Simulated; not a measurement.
**Equilibrium volume of Pd by functional**

```
Pd
1.0
     0.00000    1.94490    1.94490
     1.94490    0.00000    1.94490
     1.94490    1.94490    0.00000
Pd
1
Direct
  0.00000 0.00000 0.00000
```

The geometry is COD entry 9008478, unchecked; take it as a test cell.

Spin polarisation is left out, and whether a magnetic state lies lower isn't shown here.

All-electron LAPW, scalar-relativistic.

Sampling and basis: a Γ-centred 18×18×18 k mesh, Fermi–Dirac smearing of 0.05 eV, basis error target 0.25 meV/atom, no spin polarisation.

With PBE, a Birch–Murnaghan fit over five volumes gives V0 = 15.31 Å³/atom, B0 = 169.0 GPa and B0′ = 5.48. At the listed cell (14.71 Å³/atom) the functionals give these pressures:

```json
{"functional": "PBE", "P (GPa)": "7.51"}
{"functional": "LDA", "P (GPa)": "-8.05"}
{"functional": "PBEsol", "P (GPa)": "-2.26"}
{"functional": "r²SCAN", "P (GPa)": "2.68"}
```

Question: Taking the stiffness at this cell, B = B0 + B0′P = 210.1 GPa, to hold for all functionals, estimate each one's zero-pressure volume for this shape.

Answer: Murnaghan's form from the cell, V0 = V (1 − B0′P/B)^(−1/B0′), gives LDA 14.21, PBEsol 14.56, r²SCAN 14.91 Å³/atom, against 15.31 for PBE; in length, LDA -2.5 %, PBEsol -1.7 %, r²SCAN -0.9 % from PBE. Each functional's own stiffness differs, by 20 to 30 % at times, and the shifts of volume are uncertain by as much.

Question: A second r²SCAN run at V/V(cell) = 0.96 gives 11.80 GPa. Use both r²SCAN points to improve its estimate.

Answer: The mean modulus over that step is −ΔP/Δln V = 223 GPa. A Murnaghan curve with the same B0′ through both points has B0 = 184 GPa and V0 = 14.92 Å³/atom, which confirms the first estimate of 14.91.

Time and hardware: 13 timed runs behind this took 13 to 29 s of wall time each (median 16 s), on one thread of Arm Neoverse V1 or Intel Xeon Platinum 8488C (Sapphire Rapids), where recorded. Launch command of the longest: `dft run input.yaml --threads 1 --pin off --max-ram 2048MiB --backend cpu --events-out ev --progress --plain --runs-dir out`. Some hosts were shared, and the program was a development build.
